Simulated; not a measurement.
**What moves the pressure of SnSb?**

```xyz
2
Lattice="2.1534 1.2433 3.5737 -2.1534 1.2433 3.5737 0.0000 -2.4865 3.5737" Properties=species:S:1:pos:R:3 pbc="T T T"
Sn    0.0000    0.0000    0.0000
Sb    0.0000    0.0000    5.3606
```

Atoms are numbered in the order listed.

The cell is COD entry 9013158, as deposited and not checked against the literature; nothing was relaxed. It is an old determination, and later ones may differ.

Theory: DFT, PBE, all-electron LAPW, scalar-relativistic.

The runs use a Γ-centred 12×12×12 k mesh, Fermi–Dirac smearing of 0.05 eV, basis error target 0.5 meV/atom, no spin polarisation.

Spin–orbit coupling is off unless a change turns it on.

In this reference run the pressure is 1.8 GPa (positive in compression). Each change below is made alone, on the same k mesh, with fractional coordinates held unless an atom is moved; x, y and z are the Cartesian axes.

**Question.** Order the changes by the shift of the pressure, most negative first.
A. functional pbesol
B. functional lda
C. volume scaled by 0.975
D. spin-orbit coupling on
E. functional r2scan

**Answer.** B (-4.1 GPa), A (-2.8 GPa), E (-1.4 GPa), D (+0.1 GPa), C (+1.6 GPa).

Run times: 6 timed runs behind this (inputs of 2 atoms) took 63 s to 11 min of wall time each (median 70 s), on one thread of Arm Neoverse V1 (where recorded). Launch command of the longest: `dft run input.yaml --threads 1 --pin off --max-ram 2048MiB --backend cpu --events-out ev --progress --plain --runs-dir out`. Some hosts were shared, and the program was a development build.
